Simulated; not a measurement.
MoIr (P-6m2); total moment held at 1.5 μB.

```xyz
2
Lattice="2.7921 0.0000 0.0000 -1.3960 2.4180 0.0000 0.0000 0.0000 4.4699" Properties=species:S:1:pos:R:3 pbc="T T T"
Mo    0.0000    0.0000    0.0000
Ir    0.0000    1.6120    2.2350
```

The source of the geometry is a structure from the Materials Project; atoms and cell stay fixed.

Functional, mesh and filling: PBEsol, 13×13×8 k mesh, Fermi–Dirac smearing of 0.05 eV. PAW means the program on its default frozen-core files. Site moments are integrated in spheres about the atoms. Start moments (μB): Mo1 0.75, Ir2 0.75.

Iteration by iteration:

```json
{"iteration": "1", "Harris–Foulkes energy less the last (meV)": "-1074.308", "density residual (eV)": "5.1e+00", "M (μB)": "1.5000", "∫|m| (μB)": "1.5000"}
{"iteration": "2", "Harris–Foulkes energy less the last (meV)": "-387.032", "density residual (eV)": "1.4e+00", "M (μB)": "1.5000", "∫|m| (μB)": "1.5000"}
{"iteration": "3", "Harris–Foulkes energy less the last (meV)": "-272.524", "density residual (eV)": "2.6e+00", "M (μB)": "1.5000", "∫|m| (μB)": "1.5000"}
{"iteration": "4", "Harris–Foulkes energy less the last (meV)": "-3.078", "density residual (eV)": "1.1e-01", "M (μB)": "1.5000", "∫|m| (μB)": "1.5000"}
{"iteration": "5", "Harris–Foulkes energy less the last (meV)": "-11.602", "density residual (eV)": "1.4e-01", "M (μB)": "1.5000", "∫|m| (μB)": "1.5000"}
{"iteration": "6", "Harris–Foulkes energy less the last (meV)": "-2.700", "density residual (eV)": "3.4e-02", "M (μB)": "1.5000", "∫|m| (μB)": "1.5000"}
{"iteration": "7", "Harris–Foulkes energy less the last (meV)": "0.020", "density residual (eV)": "3.1e-04", "M (μB)": "1.5000", "∫|m| (μB)": "1.5000"}
{"iteration": "8", "Harris–Foulkes energy less the last (meV)": "-0.006", "density residual (eV)": "1.1e-04", "M (μB)": "1.5000", "∫|m| (μB)": "1.5000"}
{"iteration": "9", "Harris–Foulkes energy less the last (meV)": "-0.003", "density residual (eV)": "2.0e-05", "M (μB)": "1.5000", "∫|m| (μB)": "1.5000"}
{"iteration": "10", "Harris–Foulkes energy less the last (meV)": "0.000", "density residual (eV)": "6.4e-09", "M (μB)": "1.5000", "∫|m| (μB)": "1.5000"}
{"iteration": "11", "Harris–Foulkes energy less the last (meV)": "0.000", "density residual (eV)": "3.9e-09", "M (μB)": "1.5000", "∫|m| (μB)": "1.5000"}
```

Site moments (μB): Mo1 0.75, Ir2 0.47. Cell moment 1.50 μB.

The PAW files were made with PBE; the program remakes their cores once for the run's functional and then keeps them frozen. The runs typed with the search for lower states off end where their start leads. Spin–orbit coupling is left out although heavy atoms are present. These are results for the start and cell typed. The real compound can order otherwise, in a larger cell, or not at all, since semilocal functionals at zero temperature often overstate magnetism.

The run behind this (2 atoms in its input) took 16 s on one thread of Arm Neoverse V1, with a peak memory of 0.4 GiB. Launch command: `dft run input.yaml --threads 1 --pin off --max-ram 3072MiB --backend cpu --events-out ev --progress --plain --runs-dir out`. The host was shared, so the time is rough. The program was a development build.
